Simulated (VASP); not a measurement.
# Equation of state for 9 systems

PBE, VASP 6.6.1. Volumes (times the given one): 0.91, 0.94, 0.97, 1, 1.03, 1.06, 1.09. Cutoff, mesh and other numerical settings are chosen for each system.

| System | Space group | Equilibrium volume (Å³/atom) | Bulk modulus (GPa) | Pressure derivative of the modulus |
|---|---|---|---|---|
| Li | P6_3/mmc | 20.175 | 13.8 | 3.3 |
| AlN | P6_3mc | 10.619 | 195.1 | 4.0 |
| Li₂O | Fm-3m | 8.255 | 80.0 | 4.0 |
| CdF₂ | Fm-3m | ? | ? | ? |
| BaF₂ | Fm-3m | 20.322 | 53.9 | 4.8 |
| Na | Im-3m | 37.109 | 7.7 | 3.3 |
| SiC | P6_3mc | 10.523 | 213.0 | 3.9 |
| CdS | P6_3mc | 26.073 | 53.3 | 4.5 |
| FeCo | Pm-3m | 11.505 | 188.9 | 4.4 |

What does the same calculation give for CdF₂?

## Answer

Equilibrium volume (Å³/atom): 13.732; Bulk modulus (GPa): 93.3; Pressure derivative of the modulus: 4.9.

Limits: noted for Li, AlN, SiC, CdS: every volume keeps the cell's shape and the atoms' fractional positions, so the modulus is that of a clamped cell, stiffer than the relaxed one, above all in layered crystals.

## Input for AlN (P6_3mc)

INCAR:
```
GGA = PE
ISMEAR = 0
SIGMA = 0.03
LWAVE = F
LCHARG = F
ISIF = 2
NSW = 0
ENCUT = 670
PREC = Accurate
LASPH = T
LREAL = F
ALGO = Normal
EDIFF = 1E-7
NELM = 120
GGA_COMPAT = F
EFERMI = MIDGAP
```

KPOINTS:
```
k-points
0
Gamma
  8 8 5
```

POSCAR.step1:
```
AlN
1.0
    3.0166592133      0.0000000000      0.0000000000
   -1.5083296066      2.6125035133      0.0000000000
    0.0000000000      0.0000000000      4.8268485517
Al N
2 2
Direct
    0.6666666667      0.3333333333      0.5000000000
    0.3333333333      0.6666666667      0.0000000000
    0.6666666667      0.3333333333      0.8800000000
    0.3333333333      0.6666666667      0.3800000000
```

POSCAR.step2:
```
AlN
1.0
    3.0494515564      0.0000000000      0.0000000000
   -1.5247257782      2.6409025155      0.0000000000
    0.0000000000      0.0000000000      4.8793184075
Al N
2 2
Direct
    0.6666666667      0.3333333333      0.5000000000
    0.3333333333      0.6666666667      0.0000000000
    0.6666666667      0.3333333333      0.8800000000
    0.3333333333      0.6666666667      0.3800000000
```

POSCAR.step3:
```
AlN
1.0
    3.0815534056      0.0000000000      0.0000000000
   -1.5407767028      2.6687035324      0.0000000000
    0.0000000000      0.0000000000      4.9306834286
Al N
2 2
Direct
    0.6666666667      0.3333333333      0.5000000000
    0.3333333333      0.6666666667      0.0000000000
    0.6666666667      0.3333333333      0.8800000000
    0.3333333333      0.6666666667      0.3800000000
```

POSCAR.step4:
```
AlN
1.0
    3.1130000000      0.0000000000      0.0000000000
   -1.5565000000      2.6959370820      0.0000000000
    0.0000000000      0.0000000000      4.9810000000
Al N
2 2
Direct
    0.6666666667      0.3333333333      0.5000000000
    0.3333333333      0.6666666667      0.0000000000
    0.6666666667      0.3333333333      0.8800000000
    0.3333333333      0.6666666667      0.3800000000
```

POSCAR.step5:
```
AlN
1.0
    3.1438237868      0.0000000000      0.0000000000
   -1.5719118934      2.7226312644      0.0000000000
    0.0000000000      0.0000000000      5.0303200392
Al N
2 2
Direct
    0.6666666667      0.3333333333      0.5000000000
    0.3333333333      0.6666666667      0.0000000000
    0.6666666667      0.3333333333      0.8800000000
    0.3333333333      0.6666666667      0.3800000000
```

POSCAR.step6:
```
AlN
1.0
    3.1740547162      0.0000000000      0.0000000000
   -1.5870273581      2.7488120173      0.0000000000
    0.0000000000      0.0000000000      5.0786914685
Al N
2 2
Direct
    0.6666666667      0.3333333333      0.5000000000
    0.3333333333      0.6666666667      0.0000000000
    0.6666666667      0.3333333333      0.8800000000
    0.3333333333      0.6666666667      0.3800000000
```

POSCAR.step7:
```
AlN
1.0
    3.2037204984      0.0000000000      0.0000000000
   -1.6018602492      2.7745033383      0.0000000000
    0.0000000000      0.0000000000      5.1261586260
Al N
2 2
Direct
    0.6666666667      0.3333333333      0.5000000000
    0.3333333333      0.6666666667      0.0000000000
    0.6666666667      0.3333333333      0.8800000000
    0.3333333333      0.6666666667      0.3800000000
```

Commands (each step's output is kept before the next begins):
```
cat potpaw_PBE.64/Al_GW/POTCAR potpaw_PBE.64/N_GW/POTCAR > POTCAR
cp POSCAR.step1 POSCAR
mpirun -np 1 vasp_std > vasp.out
cp POSCAR.step2 POSCAR
mpirun -np 1 vasp_std > vasp.out
cp POSCAR.step3 POSCAR
mpirun -np 1 vasp_std > vasp.out
cp POSCAR.step4 POSCAR
mpirun -np 1 vasp_std > vasp.out
cp POSCAR.step5 POSCAR
mpirun -np 1 vasp_std > vasp.out
cp POSCAR.step6 POSCAR
mpirun -np 1 vasp_std > vasp.out
cp POSCAR.step7 POSCAR
mpirun -np 1 vasp_std > vasp.out
```

Run times: 9 timed runs behind this (PBE equation of state) took 49 s to 7.4 min of wall time each (median 2.4 min), on 1 to 2 MPI ranks of various AMD EPYC and Intel Xeon processors. The hosts were shared with other jobs, which can slow a run.
